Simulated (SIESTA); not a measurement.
Set up this calculation in SIESTA 5.4.2, as the native input.

| Property | Result |
| --- | --- |
| Task | band structure |
| Functional | LDA |
| Potentials or basis | PseudoDojo 0.4 standard (LDA files) |
| Basis | DZP (energy shift 0.003 Ry; two zetas on semicore shells) |
| Grid cutoff | 500 Ry |
| Energy shift | 0.003 Ry |
| k mesh | 7 × 7 × 7 |
| Occupations | fermi-dirac, width 0.05 eV |
| Spin | no spin polarisation |

The system is TlBiSe2.

```
Bi Tl Se
1.0
     2.14116    1.23620    7.58498
    -2.14116    1.23620    7.58498
     0.00000   -2.47240    7.58498
Bi Tl Se
1 1 2
Direct
  0.00000 0.00000 0.00000
  0.50000 0.50000 0.50000
  0.26120 0.26120 0.26120
  0.73880 0.73880 0.73880
```

The cell comes from a database or a generator and needn't be the stable form of this composition.

These files were run (other wordings do the same):

TlBiSe2.fdf

```
SystemName                      TlBiSe2
SystemLabel                     TlBiSe2
NumberOfSpecies                 3
NumberOfAtoms                   4
%block ChemicalSpeciesLabel
  1  83 Bi
  2  81 Tl
  3  34 Se
%endblock ChemicalSpeciesLabel

LatticeConstant                 1.0 Ang
%block LatticeVectors
     2.1411642013     1.2362017280     7.5849806900
    -2.1411642013     1.2362017280     7.5849806900
     0.0000000000    -2.4724034560     7.5849806900
%endblock LatticeVectors
AtomicCoordinatesFormat         Fractional
%block AtomicCoordinatesAndAtomicSpecies
     0.0000000000     0.0000000000     0.0000000000  1  Bi
     0.5000000000     0.5000000000     0.5000000000  2  Tl
     0.2611963700     0.2611963700     0.2611963700  3  Se
     0.7388036300     0.7388036300     0.7388036300  3  Se
%endblock AtomicCoordinatesAndAtomicSpecies

%block kgrid.MonkhorstPack
    7   0   0  0.0
    0   7   0  0.0
    0   0   7  0.0
%endblock kgrid.MonkhorstPack
XC.Functional                   LDA
XC.Authors                      PW92
PAO.BasisSize                   DZP
PAO.EnergyShift                 0.003 Ry
Mesh.Cutoff                     500 Ry
OccupationFunction              FD
ElectronicTemperature           0.05 eV
MaxSCFIterations                120
SCF.MustConverge                false
SCF.Mixer.Method                Pulay
SCF.Mixer.Weight                0.25
SCF.Mixer.History               8
SCF.DM.Tolerance                5.0e-05
SCF.H.Tolerance                 1.0e-03 eV
WriteForces                     true
Charge.Mulliken                 end
BandLinesScale                  ReciprocalLatticeVectors
%block BandLines
    1    0.000000   0.000000   0.000000  \Gamma
   13    0.500000   0.000000   0.000000  L
    8    0.500000   0.184375  -0.184375  B1
    1    0.815625   0.500000   0.184375  B
   14    0.500000   0.500000   0.500000  Z
    6    0.000000   0.000000   0.000000  \Gamma
   15    0.342188   0.000000  -0.342188  X
    1    0.657812   0.342188   0.000000  Q
    7    0.500000   0.500000   0.000000  F
    2    0.657812   0.657812   0.184375  P1
   12    0.500000   0.500000   0.500000  Z
    1    0.500000   0.000000   0.000000  L
    4    0.815625   0.342188   0.342188  P
%endblock BandLines
%block PAO.Basis
  Bi 4
  n=6 0 2
    5.772 0.000
  n=6 1 2
    8.049 0.000
  n=5 2 2
    3.889 0.000
  n=6 2 1
    8.049
  Tl 4
  n=6 0 2
    6.602 0.000
  n=6 1 2
    9.500 0.000
  n=5 2 2
    4.511 0.000
  n=6 2 1
    9.500
  Se 4
  n=4 0 2
    5.129 0.000
  n=4 1 2
    6.695 0.000
  n=3 2 2
    2.657 0.000
  n=4 2 1
    6.695
%endblock PAO.Basis
```

Potentials or basis: PseudoDojo 0.4 standard (LDA files), DZP (energy shift 0.003 Ry; two zetas on semicore shells).

Command:

```sh
$ siesta TlBiSe2.fdf > TlBiSe2.out 2>&1
```

It gave:

```yaml
Pressure: -1.9 GPa
Largest_force: 0.171 eV/Å
Band_gap_on_the_k_mesh: 0.17 eV, direct
Band_gap_along_the_path: 0.17 eV, direct
```

Caveat: spin-orbit coupling is left out, which as a rule narrows the gap of such compounds by several tenths of an eV; the basis of atomic orbitals isn't converged, which shifts pressures, moduli and gaps.

Wall time 3.7 min on 1 thread of Arm Neoverse V2, with other jobs on the host, peak memory 1.1 GiB.
